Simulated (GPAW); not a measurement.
A run of GPAW 26.7.0 is set up as follows.

The input run.py:

```python
from ase import Atoms
from ase.calculators.mixing import SumCalculator
from ase.filters import FrechetCellFilter
from ase.io import write
from ase.optimize import BFGS
from dftd3.ase import DFTD3
from gpaw import GPAW, PW, setup_paths

setup_paths.insert(0, '.')

atoms = Atoms(['Nb', 'B', 'B'],
              cell=[[3.086, 0.0, 0.0],
                    [-1.543, 2.6725543961, 0.0],
                    [0.0, 0.0, 3.306]],
              scaled_positions=[[0.0, 0.0, 0.0],
                                [0.6666666667, 0.3333333333, 0.5],
                                [0.3333333333, 0.6666666667, 0.5]],
              pbc=True)

calc = GPAW(mode=PW(800),
            xc='PBEsol',
            kpts={'size': (7, 7, 6), 'gamma': True},
            occupations={'name': 'fermi-dirac', 'width': 0.05},
            nbands=21,
            convergence={'density': 1e-05, 'forces': 0.0001},
            maxiter=150,
            txt='gpaw.txt')
atoms.calc = SumCalculator([calc, DFTD3(damping='d3bj', params_tweaks=dict(method='pbesol', atm=True))])
opt = BFGS(FrechetCellFilter(atoms), trajectory='relax.traj', logfile='-')
done = opt.run(fmax=0.02, steps=60)
calc.write('gs.gpw')
write('result.traj', atoms)
print('Converged:', done)
print('Cell:', atoms.cell.cellpar().round(4))
print('Volume:', round(atoms.get_volume(), 4))
print(atoms.get_scaled_positions().round(5))
```

Potentials or basis: PAW data sets generated in the run's folder for this functional, pw.

The run is started by

```console
$ gpaw-setup -f PBEsol B Nb
$ OMP_NUM_THREADS=1 python run.py
```

Estimate the dispersion energy per atom.

-0.369 eV.

What does it give for the band gap on the k mesh?

None (metal or under the smearing width).

Stress tensor (GPa, compression positive):
```
-0.10  0.00  0.00
 0.00 -0.10  0.00
 0.00  0.00 -0.18
```

Caveat: the real-space grid changes only in steps as the cell moves; pairwise dispersion overbinds metals, which lowers pressure and volume.

Cost: the GPAW run behind this (3 atoms in its input) took 1.7 min of wall time on one thread of Arm Neoverse V1. The host was shared with other jobs.
